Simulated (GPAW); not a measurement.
Crystal: In3Sb.

```
Sb In
1.0
     4.83696    0.00000    0.00000
     0.00000    4.83696    0.00000
     0.00000    0.00000    4.83696
Sb In
1 3
Direct
  0.00000 0.00000 0.00000
  0.00000 0.50000 0.50000
  0.50000 0.00000 0.50000
  0.50000 0.50000 0.00000
```

The cell comes from a database or a generator and needn't be the stable form of this composition.

| Property | Result |
| --- | --- |
| Program | GPAW 26.7.0 |
| Task | relaxation of cell and atoms |
| Functional | PBEsol |
| Dispersion | D3 |
| Potentials or basis | PAW data sets generated in the run's folder for this functional |
| Cutoff | 600 eV |
| Basis | pw |
| k mesh | 6 × 6 × 6 |
| Occupations | fermi-dirac, width 0.05 eV |
| Spin | no spin polarisation |

At the start: pressure -3.8 GPa; volume 28.29 Å³/atom.

Where does the relaxation end?

Over 4 steps the energy falls by 34.2 meV/atom and the volume is 25.66 Å³/atom (-9.3 %); space group Pm-3m (No. 221, to 0.05 Å).

Step by step:
| step | energy change (eV) | largest force (eV/Å) | pressure (GPa) | volume (Å³) |
| --- | --- | --- | --- | --- |
| 1 | 0.0000 | 0.0000 | -3.80 | 113.17 |
| 2 | -0.0183 | 0.0000 | -3.58 | 112.36 |
| 3 | -0.1338 | 0.0000 | 0.68 | 101.06 |
| 4 | -0.1367 | 0.0000 | -0.10 | 102.63 |

Final structure:
```
Sb In
1.0
     4.68197    0.00000    0.00000
     0.00000    4.68197    0.00000
     0.00000    0.00000    4.68197
Sb In
1 3
Cartesian
  0.0000 0.0000 0.0000
  0.0000 2.3410 2.3410
  2.3410 0.0000 2.3410
  2.3410 2.3410 0.0000
```

Caveat: the real-space grid changes only in steps as the cell moves; pairwise dispersion overbinds metals, which lowers pressure and volume.

Run time: the PBEsol+D3 cell relaxation behind this (4 atoms in its input) took 3.1 min of wall time on one thread of Arm Neoverse V2. The host was shared with other jobs.
